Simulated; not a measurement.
## An inverse problem

Cell vectors (Å):

```
 4.5846  0.0000  0.0000
-2.2923  3.9704  0.0000
 0.0000  0.0000  7.5188
```

```
atom       a       b       c
   X  0.3333  0.6667  0.0003
   X  0.6667  0.3333  0.5003
  Te  0.3333  0.6667  0.3747
  Te  0.6667  0.3333  0.8747
```

Theory: PBEsol, all-electron LAPW, scalar-relativistic. k mesh 6×6×4, fixed occupations.

Harmonic phonons of a crystal by Kohn-Sham DFT at the given cell, standard atomic masses, acoustic sum rule imposed; negative wavenumbers are unstable modes.

| point | q a (r.l.u.) | q b (r.l.u.) | q c (r.l.u.) | branch | phonon wavenumber (cm⁻¹) |
| --- | --- | --- | --- | --- | --- |
| Gamma | 0 | 0 | 0 | 4 | 27.2 |
| Gamma | 0 | 0 | 0 | 6 | 106.2 |
| Gamma | 0 | 0 | 0 | 7 | 140 |
| Gamma | 0 | 0 | 0 | 8 | 141.3 |
| Gamma | 0 | 0 | 0 | 10 | 142.3 |
| Gamma | 0 | 0 | 0 | 12 | 143.3 |

**Question.** All X atoms are one element. Which one was computed?

**Answer.** Cd; the crystal is CdTe (P6_3mc, a database entry that needn't be its stable phase).

Keep in mind: zone-boundary modes aren't tested; no LO-TO term at the zone centre.

Run time: the PBEsol phonon run behind this needed 3.3 min (wall time) on one thread of AMD EPYC 9R45 (Zen 5), with a peak memory of 0.86 GiB. Launch command: `dft run input.yaml --threads 1 --pin off --max-ram 3072MiB --backend cpu --events-out ev --progress --plain --runs-dir out`. The host was shared with other jobs. The program was a development build.
